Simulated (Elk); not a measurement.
## CaPd (Pm-3m): loss function against momentum transfer

```yaml
crystal:
  lattice:
    - [3.50569, 0.00000, 0.00000]
    - [0.00000, 3.50569, 0.00000]
    - [0.00000, 0.00000, 3.50569]
  atoms:
    - { symbol: Ca, position: [0.00000, 0.00000, 0.00000] }
    - { symbol: Pd, position: [0.50000, 0.50000, 0.50000] }
```

Unless marked otherwise, the numbers come from PBEsol, all-electron APW+lo in Elk 11.2.3 with local patches, scalar-relativistic. k mesh 6×6×6, line width of 0.109 eV, RKmax 7.5. Cell and positions are as listed in the database, not relaxed. This phase needn't be the one found at ambient conditions.

Random-phase approximation with local fields up to 2.2 bohr⁻¹ and an energy cutoff (emaxrf) of 31 eV, q along [110], window to 20 eV, curves smoothed by a further Gaussian of 0.3 eV.

Task: Where does the highest loss peak inside the window lie at each momentum transfer?

Result: 

```tsv
q (Å⁻¹)	peak (eV)	height
0.422	10.53	0.92
0.845	16.26	0.75
1.267	16.90	0.72
```

The highest peak can change from one feature to another as q grows.

Task: Tabulate −Im 1/ε(q, E).

Result: 

```
E (eV)  q = 0.42  q = 0.84  q = 1.27
   0.6     0.018     0.018     0.016
   1.0     0.025     0.024     0.025
   1.4     0.028     0.035     0.035
   1.8     0.035     0.043     0.046
   2.2     0.047     0.041     0.045
   2.6     0.066     0.043     0.040
   3.0     0.103     0.060     0.049
   3.4     0.169     0.092     0.074
   3.8     0.240     0.125     0.093
   4.2     0.280     0.165     0.109
   4.6     0.282     0.216     0.130
   5.0     0.269     0.253     0.184
   5.4     0.245     0.284     0.247
   5.8     0.229     0.295     0.260
   6.2     0.239     0.316     0.305
   6.6     0.235     0.318     0.337
   7.0     0.251     0.302     0.325
   7.4     0.285     0.305     0.303
   7.8     0.323     0.325     0.278
   8.2     0.415     0.344     0.270
   8.6     0.526     0.391     0.282
   9.0     0.656     0.483     0.305
   9.4     0.796     0.531     0.313
   9.8     0.864     0.539     0.322
  10.2     0.902     0.528     0.328
  10.6     0.916     0.489     0.304
  11.0     0.863     0.460     0.268
  11.4     0.808     0.457     0.247
  11.8     0.818     0.470     0.260
  12.2     0.818     0.469     0.281
  12.6     0.715     0.525     0.296
  13.0     0.598     0.600     0.319
  13.4     0.585     0.667     0.334
  13.8     0.653     0.666     0.331
  14.2     0.655     0.677     0.384
  14.6     0.599     0.624     0.445
  15.0     0.609     0.593     0.467
  15.4     0.653     0.642     0.540
  15.8     0.691     0.703     0.559
  16.2     0.734     0.752     0.591
  16.6     0.711     0.730     0.686
  17.0     0.595     0.668     0.719
  17.4     0.487     0.592     0.642
  17.8     0.441     0.573     0.570
  18.2     0.511     0.555     0.499
  18.6     0.660     0.601     0.497
  19.0     0.755     0.640     0.542
  19.4     0.720     0.635     0.567
  19.8     0.640     0.576     0.507
```

Limits of these numbers: coarse k mesh; this read-out of Elk was held against a second program or published values on a few crystals only; spectra summed at the mesh points alone; local fields cut at few waves; the k mesh is coarse, so small wiggles aren't features, and a higher peak can lie above the window.

Time and hardware: 3 timed runs behind this (inputs of 2 atoms) needed 1.7 to 1.8 min of wall time each, on one thread of Arm Neoverse V1. Launch command: `OMP_NUM_THREADS=1 elk`. The hosts were shared with other jobs.
